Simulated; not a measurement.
A plane-wave DFT run (scalar-relativistic PAW potentials unless the input names others): input and command.

```yaml
crystal:
  lattice:
    - [14.2, 0.0, 0.0]
    - [0.0, 14.5, 0.0]
    - [0.0, 0.0, 4.8964171224]
  atoms:
    - { symbol: Sc, position: [0.5058119748, 0.5056816651, 0.0] }
    - { symbol: S, position: [0.3057511657, 0.5047604412, 0.0] }
    - { symbol: S, position: [0.6935394577, 0.4978915524, 0.0] }
    - { symbol: Sc, position: [0.4815334954, 0.3319577628, 0.5] }
    - { symbol: Sc, position: [0.5118748289, 0.6672124035, 0.5] }
    - { symbol: S, position: [0.3021947884, 0.3063217015, 0.5] }
    - { symbol: Sc, position: [0.3284022628, 0.4819452689, 0.5] }
    - { symbol: Sc, position: [0.670751957, 0.5115914221, 0.5] }
    - { symbol: S, position: [0.4997017502, 0.4997009, 0.5] }
    - { symbol: Sc, position: [0.3302519402, 0.3338024956, 0.0] }
    - { symbol: S, position: [0.5048223237, 0.3097567995, 0.0] }
    - { symbol: S, position: [0.4979046214, 0.6895207626, 0.0] }
basis:
  ecutwfc: 420
kpoints:
  mp_grid: { grid: [1, 1, 7] }
hamiltonian:
  xc: pbe
  hubbard: { sites: [{ species: Sc, l: d, u_eff: -5.0 }] }
scf:
  occupations: { method: gaussian, width: 0.05 }
  max_iter: 100
output:
  forces: true
  eigenvalues: true
  stress: true
```

```bash
dft run input.yaml --threads 4 --pin off --max-ram 9216MiB --backend cpu --events-out ev --progress --plain --runs-dir out
```

Abridged log:
```
Basis set: ecut = 420 eV, 19707 PW (Γ), exchange–correlation on 192×200×72 points (8 copies of the dense FFT grid, shifted against one another)
Bands: 63, of which v1, the nominal top of the filled ones, is band 51 counted from 1 (50 counted from 0)
Symmetry: 2 space group operations
k-points: 4 of 7
SCF iter   1: F=—  HF=-18275.385223 eV  |F-HF|=—  |Δ(HF+E_count)|=         —  Δρ=2.22e-2  dr2=2.72e1  ethr=3.10e-3  ⟨swp⟩=7.8  Hψ=1143  notcnv=0
SCF iter   2: F=—  HF=-18272.336328 eV  |F-HF|=—  |Δ(HF+E_count)|=    3.05e0  Δρ=3.55e-2  dr2=5.41e1  ethr=3.10e-3  ⟨swp⟩=5.2  Hψ=832  notcnv=0  defer=17
SCF iter   3: F=—  HF=-18268.476187 eV  |F-HF|=—  |Δ(HF+E_count)|=    3.86e0  Δρ=2.15e-2  dr2=2.50e1  ethr=3.10e-3  ⟨swp⟩=5.0  Hψ=632  notcnv=0  defer=21
SCF iter   4: F=—  HF=-18267.375393 eV  |F-HF|=—  |Δ(HF+E_count)|=    1.10e0  Δρ=1.27e-2  dr2=8.45e0  ethr=3.10e-3  ⟨swp⟩=3.5  Hψ=367  notcnv=0  defer=20
SCF iter   5: F=—  HF=-18267.006979 eV  |F-HF|=—  |Δ(HF+E_count)|=   3.68e-1  Δρ=4.95e-3  dr2=7.69e-1  ethr=3.10e-3  ⟨swp⟩=3.8  Hψ=454  notcnv=0  defer=19
SCF iter   6: F=—  HF=-18266.941821 eV  |F-HF|=—  |Δ(HF+E_count)|=   6.52e-2  Δρ=2.89e-3  dr2=2.65e-1  ethr=7.54e-4  ⟨swp⟩=3.0  Hψ=299  notcnv=0  defer=17
SCF iter   7: F=—  HF=-18266.933744 eV  |F-HF|=—  |Δ(HF+E_count)|=   8.08e-3  Δρ=2.11e-3  dr2=1.37e-1  ethr=2.60e-4  ⟨swp⟩=2.5  Hψ=278  notcnv=0  defer=17
SCF iter   8: F=—  HF=-18266.936271 eV  |F-HF|=—  |Δ(HF+E_count)|=   2.53e-3  Δρ=1.77e-3  dr2=1.08e-1  ethr=1.34e-4  ⟨swp⟩=2.0  Hψ=269  notcnv=0  defer=17
   ...
SCF iter  24: F=—  HF=-18266.932334 eV  |F-HF|=—  |Δ(HF+E_count)|=   7.50e-6  Δρ=2.02e-5  dr2=4.29e-6  ethr=4.51e-9  ⟨swp⟩=2.2  Hψ=322  notcnv=0  defer=17
SCF iter  25: F=—  HF=-18266.932335 eV  |F-HF|=—  |Δ(HF+E_count)|=   6.59e-7  Δρ=1.51e-5  dr2=1.60e-6  ethr=4.20e-9  ⟨swp⟩=2.0  Hψ=317  notcnv=0  defer=17
SCF iter  26: F=—  HF=-18266.932336 eV  |F-HF|=—  |Δ(HF+E_count)|=   1.15e-6  Δρ=1.23e-5  dr2=1.57e-6  ethr=1.57e-9  ⟨swp⟩=2.0  Hψ=247  notcnv=0  defer=17
SCF iter  27: F=—  HF=-18266.932337 eV  |F-HF|=—  |Δ(HF+E_count)|=   1.53e-6  Δρ=9.10e-6  dr2=6.12e-7  ethr=1.54e-9  ⟨swp⟩=2.0  Hψ=244  notcnv=0  defer=17
SCF iter  28: F=—  HF=-18266.932338 eV  |F-HF|=—  |Δ(HF+E_count)|=   7.12e-7  Δρ=6.32e-6  dr2=3.69e-7  ethr=6.00e-10  ⟨swp⟩=2.0  Hψ=275  notcnv=0  defer=17
SCF iter  29: F=—  HF=-18266.932339 eV  |F-HF|=—  |Δ(HF+E_count)|=   4.00e-7  Δρ=7.07e-6  dr2=9.47e-7  ethr=3.62e-10  ⟨swp⟩=2.0  Hψ=268  notcnv=0  defer=17  recentre
SCF iter  30: F=—  HF=-18266.932339 eV  |F-HF|=—  |Δ(HF+E_count)|=   1.10e-7  Δρ=3.78e-6  dr2=1.59e-7  ethr=3.62e-10  ⟨swp⟩=2.0  Hψ=251  notcnv=0  defer=17
SCF iter  31: F=-18266.932339 eV  HF=-18266.932339 eV  |F-HF|=1.61e-7  |Δ(HF+E_count)|=   6.95e-8  Δρ=3.54e-6  dr2=9.80e-8  ethr=9.80e-11  ⟨swp⟩=21.2  Hψ=1198  notcnv=0
SCF 1 converged in 31 iterations: F = -18266.932339 eV  dr2 = 9.80e-8
SCF converged after 31 iterations
Free energy (F): -18266.932339 eV
Harris-Foulkes:  -18266.932339 eV  (|F-HF|=1.61e-7)
Internal energy: -18266.913644 eV  (E = F + TS)
E sigma→0 (E₀):  -18266.922992 eV
Entropy (-TS):   -0.018695 eV (-1.558 meV/atom)
Fermi energy:    -0.655344 eV
--- Forces (eV/Å), atoms counted from 1 ---
  atom   1  Sc     0.02365748     0.02381255     0.00000000
  atom   2  S      0.22611268    -0.39884203     0.00000000
  atom   3  S     -0.27713484     0.11755767     0.00000000
  atom   4  Sc    -0.14471380     0.26443920     0.00000000
  atom   5  Sc    -0.15394606    -0.51599805     0.00000000
  atom   6  S      0.49279875     0.49325392     0.00000000
  atom   7  Sc     0.26561291    -0.14501177     0.00000000
  atom   8  Sc    -0.51587996    -0.15407474     0.00000000
  atom   9  S      0.07563048     0.07670581     0.00000000
  atom  10  Sc     0.28926052     0.28877558     0.00000000
  atom  11  S     -0.39886364     0.22640113     0.00000000
  atom  12  S      0.11733443    -0.27708535     0.00000000
--- Stress (GPa, compression-positive) ---
       -0.853638      -0.128651       0.000000
       -0.128651      -0.853809       0.000000
        0.000000       0.000000      -1.509623
  P = ⅓ Tr σ = -1.0724 GPa (-10.724 kbar)
Occupation matrices written to <dir>
```

Question: What is wrong with this input?

Answer: The fault is an enormous or negative U (hamiltonian.hubbard: not typed → {"sites": [{"species": "Sc", "l": "d", "u_eff": -5.0}]}, the first being the value of the sound run). Setting it back cures it. The run converged all the same, with an energy at zero smearing 2.0 eV/atom below the reference's (the Hamiltonian itself differs), pressure -1.07 GPa (averaged over a cell that holds vacuum), largest force 0.697 eV/Å, no gap on the mesh, so convergence alone doesn't show that an input is right. A reference run on usual settings, whose relaxation ended at this geometry, converged, and the end of its own relaxation has pressure -0.01 GPa (averaged over a cell that holds vacuum), largest force 0.009 eV/Å, no gap on the mesh.

The run took 25 s on 4 threads of Arm Neoverse V1, with other jobs on the host, peak memory 1.6 GiB.